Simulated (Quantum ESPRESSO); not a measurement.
# EuSe (Pm-3m) in Quantum ESPRESSO: equation of state, part 2 of 2

Quantum ESPRESSO 7.5. Earlier steps stand in the parts before.

### Step 3. Single point, PBE, collinear spin, ferromagnetic start, 25.84 Å³/atom

pw.in

```
&CONTROL
  calculation = 'scf'
  prefix = 'pwscf'
  outdir = './tmp'
  pseudo_dir = './pseudo'
  tprnfor = .true.
  tstress = .true.
  disk_io = 'nowf'
/
&SYSTEM
  ibrav = 0
  nat = 2
  ntyp = 2
  ecutwfc = 55
  ecutrho = 440
  nbnd = 21
  occupations = 'smearing'
  smearing = 'fd'
  degauss = 0.00367493
  nspin = 2
  starting_magnetization(1) = 0.4118
  starting_magnetization(2) = 0
/
&ELECTRONS
  conv_thr = 4d-10
  electron_maxstep = 120
  mixing_beta = 0.3
/
ATOMIC_SPECIES
Eu   151.9640 Eu.paw.z_17.atompaw.wentzcovitch.v1.2.upf
Se    78.9710 Se_pbe_v1.uspp.F.UPF
CELL_PARAMETERS angstrom
   3.7249884197    0.0000000000    0.0000000000
   0.0000000000    3.7249884197    0.0000000000
   0.0000000000    0.0000000000    3.7249884197
ATOMIC_POSITIONS crystal
Eu     0.0000000000    0.0000000000    0.0000000000
Se     0.5000000000    0.5000000000    0.5000000000
K_POINTS automatic
7 7 7 0 0 0
```

Potentials or basis: SSSP 1.3 efficiency PBE.

Launch:

```sh
> OMP_NUM_THREADS=1 pw.x -in pw.in > pw.out
```

Wall time 2 min (1 thread of Arm Neoverse V2, shared host); peak memory 0.59 GiB.

It converged, with:

| Property | Result |
| --- | --- |
| Free energy | -9338.9299 eV |
| Pressure | -0.2 GPa |
| Band gap on the k mesh | none (metal or under the smearing width) |
| Net moment | 7.00 μB per cell |
| Absolute moment | 7.16 μB per cell |
| Site moments | Eu +6.84; Se -0.08 μB |
| Valence electrons inside the program's atomic spheres | Eu 15.00; Se 5.50 |

Caveat: spin-orbit coupling is left out, which moves the levels of the heavy elements; a cell with one magnetic atom can't hold antiferromagnetic order, which such compounds often take; without U or exact exchange the f levels are misplaced, which can close gaps and shift moments and volumes.

### Step 4. Single point, PBE, collinear spin, ferromagnetic start, 26.38 Å³/atom

Changes to pw.in since step 3:

```diff
@@ -32,5 +32,5 @@
 CELL_PARAMETERS angstrom
-   3.7249884197    0.0000000000    0.0000000000
-   0.0000000000    3.7249884197    0.0000000000
-   0.0000000000    0.0000000000    3.7249884197
+   3.7506788069    0.0000000000    0.0000000000
+   0.0000000000    3.7506788069    0.0000000000
+   0.0000000000    0.0000000000    3.7506788069
 ATOMIC_POSITIONS crystal
```

Launch:

```sh
> OMP_NUM_THREADS=1 pw.x -in pw.in > pw.out
```

Run time: 2.4 min. Hardware: 1 thread of Arm Neoverse V2, shared host; peak memory 0.6 GiB.

It converged, with:

* Free energy: -9338.9250 eV
* Pressure: -1.3 GPa
* Band gap on the k mesh: none (metal or under the smearing width)
* Net moment: 7.00 μB per cell
* Absolute moment: 7.16 μB per cell
* Site moments: Eu +6.84; Se -0.08 μB
* Valence electrons inside the program's atomic spheres: Eu 15.02; Se 5.52

Caveat: spin-orbit coupling is left out, which moves the levels of the heavy elements; a cell with one magnetic atom can't hold antiferromagnetic order, which such compounds often take; without U or exact exchange the f levels are misplaced, which can close gaps and shift moments and volumes.

### Step 5. Single point, PBE, collinear spin, ferromagnetic start, 26.92 Å³/atom

Changes to pw.in since step 4:

```diff
@@ -32,5 +32,5 @@
 CELL_PARAMETERS angstrom
-   3.7506788069    0.0000000000    0.0000000000
-   0.0000000000    3.7506788069    0.0000000000
-   0.0000000000    0.0000000000    3.7506788069
+   3.7760220000    0.0000000000    0.0000000000
+   0.0000000000    3.7760220000    0.0000000000
+   0.0000000000    0.0000000000    3.7760220000
 ATOMIC_POSITIONS crystal
```

Launch:

```sh
> OMP_NUM_THREADS=1 pw.x -in pw.in > pw.out
```

Run time: 2.5 min. Hardware: 1 thread of Arm Neoverse V2, shared host; peak memory 0.61 GiB.

Results (log left out):

```yaml
Free_energy: -9338.9141 eV
Pressure: -2.1 GPa
Band_gap_on_the_k_mesh: none (metal or under the smearing width)
Net_moment: 7.00 μB per cell
Absolute_moment: 7.16 μB per cell
Site_moments: Eu +6.85; Se -0.08 μB
Valence_electrons_inside_the_program's_atomic_spheres: Eu 15.03; Se 5.55
```

Caveat: spin-orbit coupling is left out, which moves the levels of the heavy elements; a cell with one magnetic atom can't hold antiferromagnetic order, which such compounds often take; without U or exact exchange the f levels are misplaced, which can close gaps and shift moments and volumes.

### Step 6. Single point, PBE, collinear spin, ferromagnetic start, 27.46 Å³/atom

Changes to pw.in since step 5:

```diff
@@ -32,5 +32,5 @@
 CELL_PARAMETERS angstrom
-   3.7760220000    0.0000000000    0.0000000000
-   0.0000000000    3.7760220000    0.0000000000
-   0.0000000000    0.0000000000    3.7760220000
+   3.8010294970    0.0000000000    0.0000000000
+   0.0000000000    3.8010294970    0.0000000000
+   0.0000000000    0.0000000000    3.8010294970
 ATOMIC_POSITIONS crystal
```

Potentials or basis: SSSP 1.3 efficiency PBE.

Launch:

```sh
> OMP_NUM_THREADS=1 pw.x -in pw.in > pw.out
```

Run time: 2.5 min. Hardware: 1 thread of Arm Neoverse V2, shared host; peak memory 0.62 GiB.

It converged, with:

| Property | Result |
| --- | --- |
| Free energy | -9338.8977 eV |
| Pressure | -2.8 GPa |
| Band gap on the k mesh | none (metal or under the smearing width) |
| Net moment | 7.00 μB per cell |
| Absolute moment | 7.16 μB per cell |
| Site moments | Eu +6.86; Se -0.08 μB |
| Valence electrons inside the program's atomic spheres | Eu 15.05; Se 5.57 |

Caveat: spin-orbit coupling is left out, which moves the levels of the heavy elements; a cell with one magnetic atom can't hold antiferromagnetic order, which such compounds often take; without U or exact exchange the f levels are misplaced, which can close gaps and shift moments and volumes.

### Step 7. Single point, PBE, collinear spin, ferromagnetic start, 28.00 Å³/atom

Changes to pw.in since step 6:

```diff
@@ -32,5 +32,5 @@
 CELL_PARAMETERS angstrom
-   3.8010294970    0.0000000000    0.0000000000
-   0.0000000000    3.8010294970    0.0000000000
-   0.0000000000    0.0000000000    3.8010294970
+   3.8257121983    0.0000000000    0.0000000000
+   0.0000000000    3.8257121983    0.0000000000
+   0.0000000000    0.0000000000    3.8257121983
 ATOMIC_POSITIONS crystal
```

Launch:

```sh
> OMP_NUM_THREADS=1 pw.x -in pw.in > pw.out
```

Run time: 2.5 min. Hardware: 1 thread of Arm Neoverse V2, shared host; peak memory 0.63 GiB.

The run converged. Its results:

```
Free energy                                           : -9338.8765 eV
Pressure                                              : -3.5 GPa
Band gap on the k mesh                                : none (metal or under the smearing width)
Net moment                                            : 7.00 μB per cell
Absolute moment                                       : 7.16 μB per cell
Site moments                                          : Eu +6.87; Se -0.08 μB
Valence electrons inside the program's atomic spheres : Eu 15.06; Se 5.60
```

Caveat: spin-orbit coupling is left out, which moves the levels of the heavy elements; a cell with one magnetic atom can't hold antiferromagnetic order, which such compounds often take; without U or exact exchange the f levels are misplaced, which can close gaps and shift moments and volumes.

### Step 8. Single point, PBE, collinear spin, ferromagnetic start, 28.54 Å³/atom

Changes to pw.in since step 7:

```diff
@@ -32,5 +32,5 @@
 CELL_PARAMETERS angstrom
-   3.8257121983    0.0000000000    0.0000000000
-   0.0000000000    3.8257121983    0.0000000000
-   0.0000000000    0.0000000000    3.8257121983
+   3.8500804489    0.0000000000    0.0000000000
+   0.0000000000    3.8500804489    0.0000000000
+   0.0000000000    0.0000000000    3.8500804489
 ATOMIC_POSITIONS crystal
```

Launch:

```sh
> OMP_NUM_THREADS=1 pw.x -in pw.in > pw.out
```

It took 2.2 min on 1 thread of Arm Neoverse V2, shared host; peak memory 0.65 GiB.

The run converged. Its results:

| Item | Value |
| --- | --- |
| Free energy | -9338.8510 eV |
| Pressure | -4.1 GPa |
| Band gap on the k mesh | none (metal or under the smearing width) |
| Net moment | 7.00 μB per cell |
| Absolute moment | 7.16 μB per cell |
| Site moments | Eu +6.87; Se -0.08 μB |
| Valence electrons inside the program's atomic spheres | Eu 15.07; Se 5.62 |

Caveat: spin-orbit coupling is left out, which moves the levels of the heavy elements; a cell with one magnetic atom can't hold antiferromagnetic order, which such compounds often take; without U or exact exchange the f levels are misplaced, which can close gaps and shift moments and volumes.

### Step 9. Equation of state, PBE, collinear spin, ferromagnetic start

Potentials or basis: SSSP 1.3 efficiency PBE.

No new run: the results of the series are fitted here.

What came out:

```
Equilibrium volume                      : 25.72 Å³/atom
Bulk modulus                            : 50 GPa
Pressure derivative of the bulk modulus : 4.6
```

Energy against volume, from the lowest point:
```tsv
volume (Å³/atom)	energy (meV/atom)
25.305	1.00
25.843	0.00
26.382	2.42
26.920	7.90
27.458	16.09
27.997	26.69
28.535	39.45
```

Caveat: spin-orbit coupling is left out, which moves the levels of the heavy elements; without U or exact exchange the f levels are misplaced, which can close gaps and shift moments and volumes. The state reached can hang on the start; a lower one may exist.
